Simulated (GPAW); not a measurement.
The system is WC.

```
W C
1.0
     0.00000    2.19268    2.19268
     2.19268    0.00000    2.19268
     2.19268    2.19268    0.00000
W C
1 1
Cartesian
  0.0000 0.0000 0.0000
  2.1927 2.1927 2.1927
```

Measurements of this composition are mostly on another form, of space group No. 187.

* Program: GPAW 26.7.0
* Task: relaxation of cell and atoms
* Functional: PBEsol
* Potentials or basis: PAW data sets generated in the run's folder for this functional
* Cutoff: 800 eV
* Basis: pw
* k mesh: 10 × 10 × 10
* Occupations: fermi-dirac, width 0.05 eV
* Spin: no spin polarisation

At the start: pressure -10.8 GPa; volume 10.54 Å³/atom.

Q: Where does the relaxation end?

A: Over 3 steps the energy falls by 10.1 meV/atom and the volume is 10.23 Å³/atom (-2.9 %); space group Fm-3m (No. 225, to 0.05 Å).

Step by step:
```tsv
step	energy change (eV)	largest force (eV/Å)	pressure (GPa)	volume (Å³)
1	0.0000	0.0000	-10.76	21.08
2	-0.0156	0.0000	-5.35	20.77
3	-0.0201	0.0000	0.19	20.47
```

Final structure:
```
W C
1.0
     0.00000    2.17107    2.17107
     2.17107    0.00000    2.17107
     2.17107    2.17107    0.00000
W C
1 1
Direct
  0.00000 0.00000 0.00000
  0.50000 0.50000 0.50000
```

Caveat: the real-space grid changes only in steps as the cell moves.

Time and hardware: the PBEsol cell relaxation behind this (2 atoms in its input) took 58 s of wall time on one thread of Arm Neoverse V2. The host was shared, so the time is rough.
